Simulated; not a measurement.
Crystal: TiPt.

```
CELL_PARAMETERS angstrom
3.19200 0.00000 0.00000
0.00000 3.19200 0.00000
0.00000 0.00000 3.19200
ATOMIC_POSITIONS crystal
Pt 0.00000 0.00000 0.00000
Ti 0.50000 0.50000 0.50000
```

| Item | Value |
| --- | --- |
| Program | unnamed code |
| Task | relaxation of cell and atoms |
| Functional | LDA |
| Potentials or basis | all-electron LAPW, scalar-relativistic |
| Basis error allowed | 0.001 eV/atom |
| k mesh | 8 × 8 × 8 |
| Occupations | methfessel-paxton, width 0.1 eV |
| Spin | no spin polarisation |

At the start: volume 16.26 Å³/atom.

How do energy, volume and symmetry change on relaxing?

Over 5 steps the energy falls by 51.1 meV/atom and the volume is 15.11 Å³/atom (-7.1 %); space group Pm-3m (No. 221, to 0.05 Å).

The path:
```csv
step,energy change (eV),largest force (eV/Å),volume (Å³)
1,0.0000,0.0000,32.52
2,-0.1003,0.0000,30.52
3,-0.1021,0.0000,30.19
4,-0.1022,0.0000,30.23
5,-0.1022,0.0000,30.23
```

Final structure:
```
CELL_PARAMETERS angstrom
3.11515 0.00000 0.00000
0.00000 3.11515 0.00000
0.00000 0.00000 3.11515
ATOMIC_POSITIONS crystal
Pt 0.00000 0.00000 0.00000
Ti 0.50000 0.50000 0.50000
```

Cost: the LDA cell relaxation behind this (2 atoms in its input) took 51 s of wall time on one thread of Arm Neoverse V1, with a peak memory of 0.33 GiB. Command: `dft run input.yaml --threads 1 --pin off --max-ram 3072MiB --backend cpu --events-out ev --progress --plain --runs-dir out`. The host was shared, so the time is rough. The program was a development build.
